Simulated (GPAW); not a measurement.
# Te (P3_121) in GPAW: settings compared, part 2 of 2

GPAW 26.7.0. Earlier steps stand in the parts before.

## Step 4: Single point, PBE

run.py

```python
from ase import Atoms
from ase.dft.bandgap import bandgap
from ase.io import write
from ase.units import GPa
from gpaw import GPAW, PW

atoms = Atoms(['Te', 'Te', 'Te'],
              cell=[[4.454, 0.0, 0.0],
                    [-2.227, 3.8572771485, 0.0],
                    [0.0, 0.0, 5.924]],
              scaled_positions=[[0.731, 0.731, 0.0],
                                [0.0, 0.269, 0.6666666667],
                                [0.269, 0.0, 0.3333333333]],
              pbc=True)

calc = GPAW(mode=PW(600),
            xc='PBE',
            kpts={'size': (7, 7, 5), 'gamma': True},
            occupations={'name': 'methfessel-paxton', 'order': 0, 'width': 0.028999999999999998},
            nbands=19,
            convergence={'density': 1e-05, 'energy': 1e-05},
            maxiter=150,
            txt='gpaw.txt')
atoms.calc = calc
energy = atoms.get_potential_energy()
forces = atoms.get_forces()
stress = atoms.get_stress()
calc.write('gs.gpw')
write('result.traj', atoms)
print(f'Energy: {energy:.6f} eV')
print('Forces (eV/A):')
print(forces.round(4))
print('Stress (GPa):', (stress / GPa).round(3))
print('Fermi level:', round(calc.get_fermi_level(), 4), 'eV')
print(f'Gap: {bandgap(calc)[0]:.4f} eV, direct: {bandgap(calc, direct=True)[0]:.4f} eV')
```

Potentials or basis: GPAW PAW data sets (gpaw-data 1.2.1), pw.

Command:

```sh
$ OMP_NUM_THREADS=1 python run.py
```

gpaw.txt:

```text
__  _  _
 | _ |_)|_||  |
 |__||  | ||/\| - 26.7.0

Input parameters:
  mode=PW(ecut=600.0),
  convergence={'density': 1e-05, 'energy': 1e-05},
  kpts=MonkhorstPack(size=(7, 7, 5), gamma=True),
  maxiter=150,
  nbands=19,
  occupations=Occupations(name='methfessel-paxton', order=0, width=0.028999999999999998),
  xc=XC(name='PBE')

Diagonalizing LCAO Hamiltonian
Converting LCAO to pw mode

        Te

           Te
              Te

Atoms  # Å, Bohr magnetons
|   | symbol |         x |        y |        z |    initial magnetic moments |
|---|--------|-----------|----------|----------|-----------------------------|
| 0 |     Te |  1.627937 | 2.819670 | 0.000000 | ( 0.0000,  0.0000,  0.0000) |
| 1 |     Te | -0.599063 | 1.037608 | 3.949333 | ( 0.0000,  0.0000,  0.0000) |
| 2 |     Te |  1.198126 | 0.000000 | 1.974667 | ( 0.0000,  0.0000,  0.0000) |

Unit cell  # Å
| periodic |         x |        y |        z |  lengths |     angles |
|----------|-----------|----------|----------|----------|------------|
|      yes |  4.454000 | 0.000000 | 0.000000 | 4.454000 |  90.000000 |
|      yes | -2.227000 | 3.857277 | 0.000000 | 4.454000 |  90.000000 |
|      yes |  0.000000 | 0.000000 | 5.924000 | 5.924000 | 120.000000 |

Number of symmetries: 2
Symmetry operations  # r_c * U_cc + t_c -> r_c
|   | kind |            matrix            |
|---|------|------------------------------|
| 0 |  E   |  1, 0, 0,  0, 1, 0,  0, 0, 1 |
| 1 |  C2  |  0, 1, 0,  1, 0, 0,  0, 0,-1 |

BZ-sampling:
  Number of BZ points: 245
  Number of IBZ points: 72

  Monkhorst-Pack size: [7, 7, 5]
  Monkhorst-Pack shift: [0, 0, 0]

[... 93 lines left out ...]

convergence criteria:
[... 6 lines left out ...]
|iter     | |      energy | eigst |  dens |
|---------|-|-------------|-------|-------|
|iter:   1| |   -9.624371 | -0.30 |       |
|iter:   2| |   -9.632218 | -2.22 | -1.23 |
|iter:   3| |   -9.613105 | -3.02 | -1.26 |
|iter:   4| |   -9.612447 | -3.90 | -1.76 |
|iter:   5| |   -9.612643 | -5.29 | -2.50 |
|iter:   6| |   -9.612687 | -6.17 | -2.97 |
|iter:   7| |   -9.612688c| -7.06 | -3.59 |
|iter:   8| |   -9.612688c| -7.59c| -3.87 |
|iter:   9| |   -9.612688c| -8.01c| -4.79 |
|iter:  10| |   -9.612688c| -8.39c| -5.19c|

Converged in 10 steps
Energy contributions relative to reference atoms: (reference = -554372.050302)

Energy contributions:
  Kinetic:          14.973452
  Coulomb:         -15.238696
  Zero:              0.378073
  External:          0.000000
  Xc:               -9.725516
  Entropy:          -0.000000
  Spinorbit:         0.000000
  ----------------------------
  Free energy:      -9.612688
  Extrapolated:     -9.612688

dipole moment: (-9.519921, -16.488988, -25.323761)  # |e|*Ang

Fermi level: 6.065
Eigenvalues  # (at kpt = [0.000, 0.000, 0.000])
| band index |      eig [eV] | occ [0-2] |
|------------|---------------|-----------|
|          0 |        -7.870 |     2.000 |
|          1 |        -4.571 |     2.000 |
|          2 |        -4.571 |     2.000 |
|          3 |         2.662 |     2.000 |
|          4 |         2.976 |     2.000 |
|          5 |         2.976 |     2.000 |
[... 9 lines left out ...]
|         15 |        12.085 |     0.000 |
|         16 |        12.085 |     0.000 |
|        ... |               |           |
|         18 |        12.352 |     0.000 |

Gap: 0.627 eV
Transition (v -> c):
  (s=0, k=38, n=8, [0.29, 0.29, 0.40]) -> (s=0, k=2, n=9, [0.00, 0.00, 0.40])
Direct/indirect transitions are different
Direct gap: 0.784 eV
Transition at: (s=0, k=64, n=8, [0.43, 0.29, -0.40])

Forces  # eV/Ang
|        x |        y |        z |
|----------|----------|----------|
| -0.05540 | -0.09595 |  0.00000 |  # Te   0
| -0.05541 |  0.09597 | -0.00002 |  # Te   1
|  0.11082 | -0.00000 |  0.00002 |  # Te   2

Stress tensor  # eV/Ang^3
|         x |         y |         z |
|-----------|-----------|-----------|
| -0.006158 |  0.000000 |  0.000000 |
|  0.000000 | -0.006158 | -0.000000 |
|  0.000000 | -0.000000 | -0.007862 |

# Writing to gs.gpw (mode='')
```

It took 82 s on 1 thread of Arm Neoverse V1, shared host; peak memory 0.27 GiB.

What came out:

- Free energy: -9.6127 eV
- Pressure: 1.1 GPa
- Largest force: 0.111 eV/Å
- Band gap on the k mesh: 0.63 eV, indirect (least direct gap 0.78 eV)

Forces in eV/Å, atoms in the order of the input:
```
Te  -0.055 -0.096  0.000
Te  -0.055  0.096  0.000
Te   0.111  0.000  0.000
```

Caveat: spin-orbit coupling is left out, which moves the levels of the heavy elements; an odd mesh through Γ misses points on the zone boundary, where band edges often lie.

## Step 5: Single point, PBE

run.py

```python
from ase.dft.bandgap import bandgap
from ase.io import read, write
from ase.units import Bohr, GPa
from gpaw import GPAW, PW
from gpaw.elf import elf_from_dft_calculation

atoms = read('Te.xyz')

calc = GPAW(mode=PW(600),
            xc='PBE',
            kpts={'size': (7, 7, 5), 'gamma': True},
            occupations={'name': 'methfessel-paxton', 'order': 0, 'width': 0.03},
            nbands=19,
            convergence={'density': 1e-05, 'energy': 1e-05},
            maxiter=150,
            txt='gpaw.txt')
atoms.calc = calc
energy = atoms.get_potential_energy()
forces = atoms.get_forces()
stress = atoms.get_stress()
calc.write('gs.gpw')
write('result.traj', atoms)
print(f'Energy: {energy:.6f} eV')
print('Forces (eV/A):')
print(forces.round(4))
print('Stress (GPa):', (stress / GPa).round(3))
print('Fermi level:', round(calc.get_fermi_level(), 4), 'eV')
print(f'Gap: {bandgap(calc)[0]:.4f} eV, direct: {bandgap(calc, direct=True)[0]:.4f} eV')

# fields on the real-space grid
write('density.cube', atoms, data=calc.get_pseudo_density() * Bohr**3)
write('potential.cube', atoms, data=calc.get_electrostatic_potential())
write('elf.cube', atoms, data=elf_from_dft_calculation(calc).data)
```

Te.xyz

```xyz
3
Lattice="4.4540000000 0.0000000000 0.0000000000 -2.2270000000 3.8572771485 0.0000000000 0.0000000000 0.0000000000 5.9240000000" Properties=species:S:1:pos:R:3 pbc="T T T"
Te     1.6279370000      2.8196695956      0.0000000000
Te    -0.5990630000      1.0376075529      3.9493333335
Te     1.1981260000      0.0000000000      1.9746666665
```

Command:

```sh
$ OMP_NUM_THREADS=1 python run.py
```

Wall time 83 s (1 thread of Arm Neoverse V1, shared host); peak memory 0.27 GiB.

It converged, with:

| Item | Value |
| --- | --- |
| Free energy | -9.6127 eV |
| Pressure | 1.1 GPa |
| Largest force | 0.111 eV/Å |
| Band gap on the k mesh | 0.63 eV, indirect (least direct gap 0.78 eV) |

Forces on the atoms (eV/Å):
```
Te  -0.055 -0.096  0.000
Te  -0.055  0.096  0.000
Te   0.111  0.000  0.000
```

Stress tensor (GPa, compression positive):
```
0.99 0.00 0.00
0.00 0.99 0.00
0.00 0.00 1.26
```

Levels at points of the mesh, in eV from the valence-band top:
```tsv
k point	band 5	band 6	band 7	band 8	band 9	band 10	band 11	band 12	band 13	band 14
(0.00, 0.00, 0.00)	-2.59	-2.59	-1.51	-1.51	-0.69	1.17	1.17	1.77	5.18	5.18
```

Caveat: spin-orbit coupling is left out, which moves the levels of the heavy elements; an odd mesh through Γ misses points on the zone boundary, where band edges often lie.

## Step 6: Single point, LDA

run.py

```python
from ase.dft.bandgap import bandgap
from ase.io import read, write
from ase.units import GPa
from gpaw import GPAW, PW

atoms = read('Te.xyz')

calc = GPAW(mode=PW(600),
            xc='LDA',
            kpts={'size': (7, 7, 5), 'gamma': True},
            occupations={'name': 'methfessel-paxton', 'order': 0, 'width': 0.02},
            nbands=19,
            convergence={'density': 1e-05, 'energy': 1e-05},
            maxiter=150,
            txt='gpaw.txt')
atoms.calc = calc
energy = atoms.get_potential_energy()
forces = atoms.get_forces()
stress = atoms.get_stress()
calc.write('gs.gpw')
write('result.traj', atoms)
print(f'Energy: {energy:.6f} eV')
print('Forces (eV/A):')
print(forces.round(4))
print('Stress (GPa):', (stress / GPa).round(3))
print('Fermi level:', round(calc.get_fermi_level(), 4), 'eV')
print(f'Gap: {bandgap(calc)[0]:.4f} eV, direct: {bandgap(calc, direct=True)[0]:.4f} eV')
```

Te.xyz is that of step 5.

Potentials or basis: the program's PAW data sets (release 1.2.1) made for this functional, pw.

Command:

```sh
$ OMP_NUM_THREADS=1 python run.py
```

Wall time 80 s (1 thread of Arm Neoverse V1, shared host); peak memory 0.27 GiB.

The run converged. Its results:

| Property | Result |
| --- | --- |
| Free energy | -11.5734 eV |
| Pressure | -2.4 GPa |
| Largest force | 0.015 eV/Å |
| Band gap on the k mesh | 0.57 eV, indirect (least direct gap 0.74 eV) |

Forces in eV/Å, atoms in the order of the input:
```
Te  -0.007 -0.013  0.000
Te  -0.007  0.013  0.000
Te   0.015  0.000  0.000
```

Stress tensor (GPa, compression positive):
```
-2.31  0.00  0.00
 0.00 -2.31  0.00
 0.00  0.00 -2.46
```

Levels at points of the mesh, in eV from the valence-band top:
| k point | band 6 | band 7 | band 8 | band 9 | band 10 | band 11 | band 12 | band 13 |
| --- | --- | --- | --- | --- | --- | --- | --- | --- |
| (0.00, 0.00, 0.00) | -2.60 | -1.51 | -1.51 | -0.67 | 1.14 | 1.14 | 1.73 | 5.15 |

Caveat: spin-orbit coupling is left out, which moves the levels of the heavy elements; an odd mesh through Γ misses points on the zone boundary, where band edges often lie.

## Step 7: Overview

| task | level | potentials or basis | cell | smearing | eigensolver | optimizer | fmax | max steps | target pressure | gap on the mesh (eV) | pressure (GPa) | largest force (eV/Å) |
| --- | --- | --- | --- | --- | --- | --- | --- | --- | --- | --- | --- | --- |
| relaxation of cell and atoms | BLYP+D3(BJ) | PAW data sets generated in the run's folder for this functional, pw | relaxed to 10 GPa | fermi-dirac 0.05 eV | davidson | BFGS | 0.05 eV/Å | 40 | 10 GPa | none | 10.0 | - |
| relaxation of cell and atoms | BLYP+D4 | PAW data sets generated in the run's folder for this functional, pw | relaxed | fermi-dirac 0.05 eV | davidson | BFGS | 0.05 eV/Å | 100 | - | 0.47 | -0.1 | 0.02 |
| single point | PBE | GPAW PAW data sets (gpaw-data 1.2.1), pw | as given | gaussian 0.029 eV | - | - | - | - | - | 0.63 | 1.1 | 0.11 |
| single point | PBE | GPAW PAW data sets (gpaw-data 1.2.1), pw | as given | gaussian 0.03 eV | - | - | - | - | - | 0.63 | 1.1 | 0.11 |
| single point | LDA | the program's PAW data sets (release 1.2.1) made for this functional, pw | as given | gaussian 0.02 eV | - | - | - | - | - | 0.57 | -2.4 | 0.01 |

Alike in all rows: no spin polarisation; k mesh 7 × 7 × 5; cutoff (eV) 600.

Caveats: spin-orbit coupling is left out, which moves the levels of the heavy elements (some runs); an odd mesh through Γ misses points on the zone boundary, where band edges often lie (some runs); the real-space grid changes only in steps as the cell moves (some runs); pairwise dispersion overbinds metals, which lowers pressure and volume (some runs).

Absolute energies hang on the potentials; compare differences alone.
